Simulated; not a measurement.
## NbGa3: projected DOS by orbital

```xyz
4
Lattice="-1.8965 1.8965 4.3525 1.8965 -1.8965 4.3525 1.8965 1.8965 -4.3525" Properties=species:S:1:pos:R:3 pbc="T T T"
Nb    0.0000    0.0000    0.0000
Ga    0.0000    0.0000    4.3525
Ga    0.0000    1.8965    2.1762
Ga    1.8965    0.0000    2.1762
```

Atom numbers follow the list: Nb1, Ga2, Ga3, Ga4.

The structure is an experimental refinement, used without relaxation.

Level of theory: DFT, PBE, all-electron LAPW, scalar-relativistic.

Sampling and basis: a Γ-centred 10×10×12 k mesh, Fermi–Dirac smearing of 0.05 eV, basis error target 1 meV/atom, no spin polarisation; this mesh doesn't keep the crystal's whole symmetry, which leaves small spurious terms.

States per eV for one atom of each kind, in 0.4 eV bins named by their centres, from the Fermi level, projected on a minimal set of Löwdin-orthogonalised atomic shells; orbitals are real harmonics on the Cartesian axes, equal curves share a column, and empty bins are left out, as is all above 6.4 eV, near the top of the computed bands.

Nb1 4d:

```
# E all dz2 dxz=dyz dx2-y2 dxy
-10.7 0.01 0.00 0.00 0.00 0.00
-10.3 0.01 0.00 0.00 0.00 0.00
-9.9 0.02 0.00 0.01 0.00 0.01
-9.5 0.03 0.00 0.01 0.00 0.01
-9.1 0.05 0.00 0.01 0.00 0.02
-8.7 0.06 0.01 0.01 0.00 0.03
-8.3 0.11 0.02 0.02 0.00 0.05
-7.9 0.17 0.03 0.03 0.01 0.08
-7.5 0.13 0.03 0.03 0.01 0.03
-7.1 0.14 0.03 0.04 0.00 0.02
-6.7 0.14 0.03 0.04 0.01 0.02
-6.3 0.18 0.03 0.05 0.03 0.03
-5.9 0.25 0.03 0.05 0.06 0.07
-5.5 0.25 0.04 0.04 0.06 0.07
-5.1 0.25 0.06 0.03 0.07 0.05
-4.7 0.18 0.05 0.02 0.06 0.03
-4.3 0.22 0.05 0.04 0.06 0.03
-3.9 0.48 0.07 0.08 0.14 0.12
-3.5 0.44 0.07 0.05 0.14 0.13
-3.1 0.54 0.07 0.08 0.17 0.13
-2.7 0.99 0.18 0.14 0.21 0.32
-2.3 1.54 0.24 0.29 0.22 0.51
-1.9 1.31 0.34 0.30 0.18 0.19
-1.5 1.51 0.53 0.33 0.14 0.19
-1.1 0.94 0.20 0.27 0.02 0.18
-0.7 0.82 0.07 0.29 0.01 0.17
-0.3 0.64 0.02 0.22 0.02 0.15
0.1 0.37 0.04 0.10 0.07 0.05
0.5 0.88 0.27 0.07 0.37 0.10
0.9 1.56 0.47 0.10 0.64 0.25
1.3 2.13 0.45 0.16 1.22 0.15
1.7 1.14 0.11 0.30 0.34 0.09
2.1 1.14 0.11 0.36 0.08 0.23
2.5 0.62 0.09 0.17 0.05 0.15
2.9 0.93 0.18 0.28 0.08 0.12
3.3 0.65 0.16 0.16 0.07 0.10
3.7 0.41 0.15 0.08 0.03 0.08
4.1 0.47 0.11 0.11 0.02 0.11
4.5 0.43 0.09 0.09 0.02 0.14
4.9 0.38 0.07 0.07 0.03 0.14
5.3 0.30 0.06 0.06 0.02 0.10
5.7 0.16 0.04 0.04 0.03 0.02
6.1 0.18 0.03 0.04 0.03 0.03
```

Ga2 4p:

```
# E all pz px=py
-11.5 0.01 0.01 0.00
-11.1 0.03 0.02 0.01
-10.7 0.05 0.03 0.01
-10.3 0.08 0.05 0.01
-9.9 0.09 0.06 0.02
-9.5 0.08 0.05 0.02
-9.1 0.08 0.05 0.02
-8.7 0.07 0.03 0.02
-8.3 0.08 0.04 0.02
-7.9 0.10 0.06 0.02
-7.5 0.09 0.06 0.01
-7.1 0.09 0.06 0.01
-6.7 0.10 0.05 0.02
-6.3 0.17 0.04 0.07
-5.9 0.24 0.04 0.10
-5.5 0.17 0.03 0.07
-5.1 0.13 0.02 0.05
-4.7 0.08 0.02 0.03
-4.3 0.16 0.05 0.06
-3.9 0.42 0.09 0.16
-3.5 0.30 0.05 0.12
-3.1 0.37 0.04 0.16
-2.7 0.50 0.05 0.23
-2.3 0.47 0.05 0.21
-1.9 0.20 0.06 0.07
-1.5 0.14 0.05 0.05
-1.1 0.08 0.02 0.03
-0.7 0.05 0.01 0.02
-0.3 0.03 0.00 0.02
0.1 0.03 0.00 0.01
0.5 0.20 0.08 0.06
0.9 0.34 0.11 0.11
1.3 0.29 0.09 0.10
1.7 0.41 0.23 0.09
2.1 0.50 0.29 0.10
2.5 0.24 0.11 0.06
2.9 0.42 0.18 0.12
3.3 0.42 0.17 0.12
3.7 0.26 0.13 0.07
4.1 0.27 0.12 0.07
4.5 0.34 0.11 0.11
4.9 0.38 0.11 0.14
5.3 0.42 0.14 0.14
5.7 0.23 0.08 0.07
6.1 0.31 0.10 0.10
```

Ga3 4p:

```
# E all pz px=py
-11.5 0.02 0.00 0.01
-11.1 0.03 0.01 0.01
-10.7 0.05 0.01 0.02
-10.3 0.07 0.01 0.03
-9.9 0.08 0.01 0.04
-9.5 0.10 0.01 0.04
-9.1 0.13 0.02 0.05
-8.7 0.13 0.03 0.05
-8.3 0.15 0.04 0.05
-7.9 0.19 0.06 0.07
-7.5 0.13 0.04 0.04
-7.1 0.11 0.03 0.04
-6.7 0.10 0.03 0.04
-6.3 0.11 0.05 0.03
-5.9 0.13 0.06 0.04
-5.5 0.12 0.05 0.03
-5.1 0.11 0.05 0.03
-4.7 0.10 0.03 0.03
-4.3 0.18 0.05 0.07
-3.9 0.29 0.14 0.07
-3.5 0.20 0.10 0.05
-3.1 0.28 0.15 0.07
-2.7 0.46 0.20 0.13
-2.3 0.54 0.19 0.17
-1.9 0.48 0.19 0.14
-1.5 0.43 0.15 0.14
-1.1 0.18 0.04 0.07
-0.7 0.11 0.01 0.05
-0.3 0.05 0.00 0.02
0.1 0.03 0.00 0.01
0.5 0.12 0.02 0.05
0.9 0.24 0.03 0.10
1.3 0.21 0.04 0.09
1.7 0.22 0.05 0.08
2.1 0.22 0.06 0.08
2.5 0.11 0.03 0.04
2.9 0.18 0.05 0.07
3.3 0.20 0.06 0.07
3.7 0.19 0.06 0.07
4.1 0.27 0.08 0.10
4.5 0.32 0.10 0.11
4.9 0.39 0.15 0.12
5.3 0.40 0.15 0.13
5.7 0.32 0.11 0.11
6.1 0.33 0.12 0.10
```

Nb1 5s:

```
# E all
-11.9 0.01
-11.5 0.06
-11.1 0.06
-10.7 0.06
-10.3 0.05
-9.9 0.04
-9.5 0.03
-9.1 0.03
-8.7 0.02
-8.3 0.03
-7.9 0.02
-7.5 0.01
-7.1 0.01
-6.7 0.01
-6.3 0.03
-5.9 0.03
-5.5 0.03
-5.1 0.02
-4.7 0.01
-4.3 0.03
-3.9 0.05
-3.5 0.03
-3.1 0.02
-2.7 0.02
-2.3 0.02
-1.9 0.01
-1.5 0.01
-1.1 0.01
0.5 0.01
0.9 0.06
1.3 0.05
1.7 0.03
2.1 0.09
2.5 0.05
2.9 0.10
3.3 0.09
3.7 0.09
4.1 0.10
4.5 0.12
4.9 0.09
5.3 0.09
5.7 0.05
6.1 0.08
```

Ga2 4s:

```
# E all
-11.9 0.01
-11.5 0.03
-11.1 0.05
-10.7 0.06
-10.3 0.06
-9.9 0.07
-9.5 0.08
-9.1 0.12
-8.7 0.15
-8.3 0.18
-7.9 0.25
-7.5 0.14
-7.1 0.10
-6.7 0.09
-6.3 0.10
-5.9 0.14
-5.5 0.15
-5.1 0.16
-4.7 0.12
-4.3 0.06
-3.9 0.07
-3.5 0.07
-3.1 0.06
-2.7 0.09
-2.3 0.09
-1.9 0.07
-1.5 0.05
-1.1 0.03
-0.7 0.01
0.5 0.03
0.9 0.08
1.3 0.06
1.7 0.11
2.1 0.17
2.5 0.11
2.9 0.12
3.3 0.12
3.7 0.11
4.1 0.15
4.5 0.19
4.9 0.19
5.3 0.12
5.7 0.05
6.1 0.05
```

Ga3 4s:

```
# E all
-11.9 0.01
-11.5 0.04
-11.1 0.06
-10.7 0.07
-10.3 0.09
-9.9 0.10
-9.5 0.10
-9.1 0.12
-8.7 0.09
-8.3 0.09
-7.9 0.11
-7.5 0.10
-7.1 0.10
-6.7 0.10
-6.3 0.16
-5.9 0.22
-5.5 0.16
-5.1 0.12
-4.7 0.09
-4.3 0.07
-3.9 0.08
-3.5 0.06
-3.1 0.05
-2.7 0.05
-2.3 0.04
-1.9 0.03
-1.5 0.02
-1.1 0.01
-0.3 0.01
0.5 0.09
0.9 0.18
1.3 0.12
1.7 0.20
2.1 0.30
2.5 0.19
2.9 0.23
3.3 0.18
3.7 0.13
4.1 0.08
4.5 0.06
4.9 0.08
5.3 0.07
5.7 0.06
6.1 0.07
```

Timing: the run behind this (4 atoms in its input) took 6.6 min on one thread (processor not recorded). The program was a development build.
